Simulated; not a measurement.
AlB2 type: a series of compounds of B

All numbers below come from DFT PBE, scalar-relativistic, plane waves, PAW. Settings: cutoff 420 eV, Γ-centred meshes spaced at most about 0.3 Å⁻¹, and about 0.25 Å⁻¹ or finer for metals (2π included), Gaussian smearing. Spin is collinear in cells that carry moments; the others ran without spin or lost their moments.

Energies over the elements count from the elements' standard structures at the same level, with no fitted energy shifts.

All take the AlB2 type, P6/mmm (No. 191), relaxed alike; it needn't be the stable form of each. The radius is the covalent radius of the element that changes; ΔX is the difference between the highest and lowest Pauling electronegativity.

```csv
compound,source,radius (Å),ΔX,a (Å),c (Å),V (Å³/atom),shortest distance (Å),gap on mesh (eV),ΔE_f (eV/atom),over the lowest form computed (meV/atom),forms computed,moments
CrB2,COD,1.39,0.38,2.959,3.030,7.65,1.71,0,-0.34,0,4,"parallel, 1.0 μB"
TiB2,COD,1.60,0.50,3.032,3.224,8.56,1.75,0,-1.07,0,9,"no spin, or lost"
ZrB2,COD,1.75,0.71,3.171,3.542,10.28,1.83,0,-1.02,0,13,"no spin, or lost"
HfB2,COD,1.75,0.74,?,?,?,?,?,?,?,?,?
YB2,COD,1.90,0.82,3.295,3.860,12.10,1.90,0,-0.58,0,3,"no spin, or lost"
```

**Question.** Fit the volume against the radius and estimate it for HfB2.

**Answer.** Over the 4 rows the mean radius is 1.6600 Å and the mean volume is 9.648 Å³/atom. The sums of products of deviations are S_xx = 0.1422 and S_xy = 1.25, so the slope is 1.25/0.1422 = 8.79 (r = 0.97, rms misfit 0.39 Å³/atom). At 1.75 Å the line gives 9.648 + (8.79) × (1.75 − 1.6600) = 10.44 Å³/atom. The computed value is 9.96 Å³/atom, so the line is off by +0.48 Å³/atom, less than the largest miss among the fitted rows (0.56 Å³/atom). Series like this were kept mostly where the rows, the open one included, follow a line; many others don't.

The computed row in full:

| compound | source | radius (Å) | ΔX | a (Å) | c (Å) | V (Å³/atom) | shortest distance (Å) | gap on mesh (eV) | ΔE_f (eV/atom) | over the lowest form computed (meV/atom) | forms computed | moments |
| --- | --- | --- | --- | --- | --- | --- | --- | --- | --- | --- | --- | --- |
| HfB2 | COD | 1.75 | 0.74 | 3.145 | 3.487 | 9.96 | 1.82 | 0 | -1.01 | 0 | 10 | no spin, or lost |

Spin–orbit coupling, which can matter for Hf, is left out. The magnetic state reached may not be the lowest. Cells held in a type by symmetry can be saddle points. Some structure types and database cells were kept out of the candidates from the start, so a known form may be missing.
